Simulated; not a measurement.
Start of a relaxation of Sc2Al:

```yaml
crystal:
  lattice:
    - [3.54491, 0.00000, 0.00000]
    - [0.00000, 3.54491, 0.00000]
    - [0.00000, 0.00000, 4.83902]
  atoms:
    - { symbol: Sc, position: [0.50000, 0.50000, 0.50000] }
    - { symbol: Sc, position: [0.00000, 0.00000, 0.50000] }
    - { symbol: Al, position: [0.50000, 0.50000, 0.00000] }
```

Computed with DFT PBE, scalar-relativistic, plane waves, PAW. Cutoff 420 eV, Gaussian smearing, Γ-centred meshes. Cell and atoms relax first on a coarse mesh and then on a finer one. In between, the cell is made exact in the group found at 0.06 Å. In metals the finer mesh still leaves noise of several meV/atom or more. The steps can't lower the symmetry of their start. Collinear spin is switched on along the way, since trial moments persisted in a coarse test.

A guess keeps its type if space group and coordination stay and the shape of the cell changes little (axis ratios within about 15 %, angles within 6°); the volume may change.

Problem. Does it keep its structure type, or change into something else?

Solution. It keeps its type. The symmetry stays P4/mmm (No. 123). The volume per atom grows by 43.7 %, from 20.3 to 29.1 Å³. The shortest distance goes from 2.42 Å (Sc–Al) to 2.79 Å (Sc–Al). The ratio c/a of the conventional cell changes by a factor of 1.03. Counting neighbours within 15 % of an atom's shortest distance, the start has Al 2, Sc 4/6 and the end Al 2, Sc 4/6.

The last run used collinear spin, a 12×12×8 mesh (in the run's order of axes) for its 3-atom cell and Gaussian smearing of 0.10 eV. Another magnetic order may lie lower. A structure relaxed within its symmetry needn't be a true minimum. Another cell of Sc2Al relaxed alike but without spin, in P6_3/mmc (a Materials Project cell), lies 1.30 eV/atom lower, so this cell isn't the stable form at this level.

In counts of neighbours, a slash parts the counts of unlike sites.

Wall times, where recorded: PBE single point (2 runs, 3 atoms), 1.4 to 4.5 s each; PBE cell relaxation (3 runs, 3 to 6 atoms), 16 to 81 s each. They ran on one thread of Intel Xeon Platinum 8488C (Sapphire Rapids). Launch command: `dft run input.yaml --threads 1 --pin off --max-ram 2560MiB --backend cpu --events-out ev --progress --plain --runs-dir out`. The times give a sense of scale, and aren't a controlled comparison. The hosts were shared, so the times are rough. The program was a development build.
